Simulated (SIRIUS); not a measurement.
# MnBr2 under changes of volume

One of the cells (26.597 Å³/atom); the others are scaled copies at fixed shape and fractional positions:

```
CELL_PARAMETERS angstrom
3.84530 0.00000 0.00000
-1.92265 3.33013 0.00000
0.00000 0.00000 6.23099
ATOMIC_POSITIONS crystal
Br 0.66667 0.33333 0.75000
Br 0.33333 0.66667 0.25000
Mn 0.00000 0.00000 0.00000
```

| Property | Result |
| --- | --- |
| Program | SIRIUS 7.12.0 |
| Functional | PBE |
| Potentials or basis | all-electron FP-LAPW |
| Cutoff | 183 eV |
| Basis | apw+lo standard |
| k mesh | 8 × 8 × 5 |
| Occupations | fermi-dirac, width 0.05 eV |
| Spin | collinear spin, ferromagnetic start |
| Starting moments | [0.0, 0.0, 4.0] μB |

| volume (Å³/atom) | energy over the lowest point (meV/atom) | gap on the mesh (eV) |
| --- | --- | --- |
| 24.511 | 28.75 | 1.09 |
| 25.032 | 16.28 | 1.17 |
| 25.554 | 7.64 | 1.25 |
| 26.597 | 0.00 | 1.39 |
| 27.118 | ? | ? |
| 27.640 | 3.23 | 1.50 |

Q: What does the run at 27.118 Å³/atom give?

A: Energy over the lowest point 0.35 meV/atom; gap on the mesh 1.45 eV.

Worked out: A Birch-Murnaghan fit of order 3 (a polynomial in V^(-2/3)) to the other rows has its minimum at 26.77 Å³/atom with B0 = V·E''(V) = 41 GPa and B' = 4.7 at fixed shape and positions, which overstates the stiffness. It gives 0.41 meV/atom at 27.118 Å³/atom, against the run's 0.35. A parabola through the other rows of the gap, of slope 2.95 eV per unit of ln V there, gives 1.45 eV, against the run's 1.45.

Energies are extrapolated to zero smearing.

Caveats: an odd mesh through Γ misses points on the zone boundary, where band edges often lie; this functional lacks dispersion, which binds the layers, so the pressure and a relaxed spacing across them are unreliable. Spin-orbit coupling on Br is left out.

Run times: 6 timed runs behind this (PBE equation of state; inputs of 3 atoms) needed 2.9 to 3.8 min of wall time each (median 3.5 min), on 2 threads of Arm Neoverse V1. The hosts were shared with other jobs.
